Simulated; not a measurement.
Crystal: LaBi.

```
Bi La
1.0
     0.00000    3.28250    3.28250
     3.28250    0.00000    3.28250
     3.28250    3.28250    0.00000
Bi La
1 1
Direct
  0.50000 0.50000 0.50000
  0.00000 0.00000 0.00000
```

```yaml
Program: an electronic-structure code
Task: relaxation of cell and atoms
Functional: BLYP
Potentials_or_basis: built-in PAW
Cutoff: "420 eV (not typed: the program's choice for these potentials)"
k_mesh: 7 × 7 × 7
Occupations: fermi-dirac, width 0.05 eV
Spin: no spin polarisation
```

At the start: volume 35.37 Å³/atom.

Where does the relaxation end?

It ends after 5 steps and the volume is 39.16 Å³/atom (+10.7 %); space group Fm-3m (No. 225, to 0.05 Å).

Step by step:
| step | energy change (eV) | largest force (eV/Å) | volume (Å³) |
| --- | --- | --- | --- |
| 1 | 0.0000 | 0.0000 | 70.74 |
| 2 | -0.0990 | 0.0000 | 81.59 |
| 3 | -0.1153 | 0.0000 | 78.86 |
| 4 | -0.1158 | 0.0000 | 78.32 |
| 5 | -0.1167 | 0.0000 | 78.32 |

Final structure:
```yaml
crystal:
  lattice:
    - [0.00000, 3.39589, 3.39589]
    - [3.39589, 0.00000, 3.39589]
    - [3.39589, 3.39589, 0.00000]
  atoms:
    - { symbol: Bi, position: [0.50000, 0.50000, 0.50000] }
    - { symbol: La, position: [0.00000, 0.00000, 0.00000] }
```

Caveat: the plane-wave basis is chosen anew once the cell has moved, so the energies of steps on either side of that aren't comparable; the volume moved by +11 % from the deposited cell, more than functionals usually miss; the PAW data sets come from PBE, with cores solved anew for the run's functional, which leaves a small shift of forces and pressure.

The BLYP cell relaxation behind this (2 atoms in its input) took 5.6 s (wall time) on 2 threads of Arm Neoverse V1, with a peak memory of 0.38 GiB. Command: `dft run input.yaml --threads 2 --pin off --max-ram 5632MiB --backend cpu --events-out ev --progress --plain --runs-dir out`. The host was shared, and the program was a development build.
